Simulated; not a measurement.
Computed with an electronic-structure code, DFT PBE, scalar-relativistic, plane waves, PAW. Settings: cutoff 420 eV, Γ-centred meshes spaced at most about 0.3 Å⁻¹, and about 0.25 Å⁻¹ or finer for metals (2π included), Gaussian smearing. No spin polarisation.

These are static total energies at zero pressure.

Two forms of In2Au were relaxed alike.

A.

```cif
data_structure
_symmetry_space_group_name_H-M 'P-3m1'
_symmetry_Int_Tables_number 164
_cell_length_a 3.6326
_cell_length_b 3.6326
_cell_length_c 6.3995
_cell_angle_alpha 90.000
_cell_angle_beta 90.000
_cell_angle_gamma 120.000
_cell_volume 73.13
loop_
_atom_site_label
_atom_site_type_symbol
_atom_site_symmetry_multiplicity
_atom_site_Wyckoff_symbol
_atom_site_fract_x
_atom_site_fract_y
_atom_site_fract_z
_atom_site_occupancy
In1 In 2 d 0.33333 0.66667 0.30558 1
Au1 Au 1 a 0.00000 0.00000 0.00000 1
```

B.

```cif
data_structure
_symmetry_space_group_name_H-M 'F-43m'
_symmetry_Int_Tables_number 216
_cell_length_a 6.7936
_cell_length_b 6.7936
_cell_length_c 6.7936
_cell_angle_alpha 90.000
_cell_angle_beta 90.000
_cell_angle_gamma 90.000
_cell_volume 313.54
loop_
_atom_site_label
_atom_site_type_symbol
_atom_site_symmetry_multiplicity
_atom_site_Wyckoff_symbol
_atom_site_fract_x
_atom_site_fract_y
_atom_site_fract_z
_atom_site_occupancy
In1 In 4 b 0.50000 0.00000 0.00000 1
In2 In 4 d 0.25000 0.25000 0.75000 1
Au1 Au 4 c 0.25000 0.25000 0.25000 1
```

Question: Which would you expect to be lower, and how large is the difference?

Answer: A is lower, by 138 meV/atom. A has the cadmium iodide type, space group P-3m1 (No. 164), 24.4 Å³/atom and no gap on its mesh; B has space group F-43m (No. 216), 26.1 Å³/atom and no gap. Counting all near atoms (those within 1.25 times the shortest distance at each site; a plus sign parts nearer from farther groups; a slash parts the counts of unlike sites), A has In 3+3, Au 6 and B has In 8/4+6, Au 4+6. The denser one is the lower, and pressure would at first widen the difference. Both come from invented guesses. The lowest form computed isn't among them: it has the fluorite type, space group Fm-3m (No. 225), 25.0 Å³/atom, is reached from a cell as deposited in COD and lies 117 meV/atom below the best shown.

Spin–orbit coupling, which can matter for Au, is left out. Cells relaxed within their symmetry can be saddle points. Some candidate types were left out of the draw beforehand, so a known form may be missing.
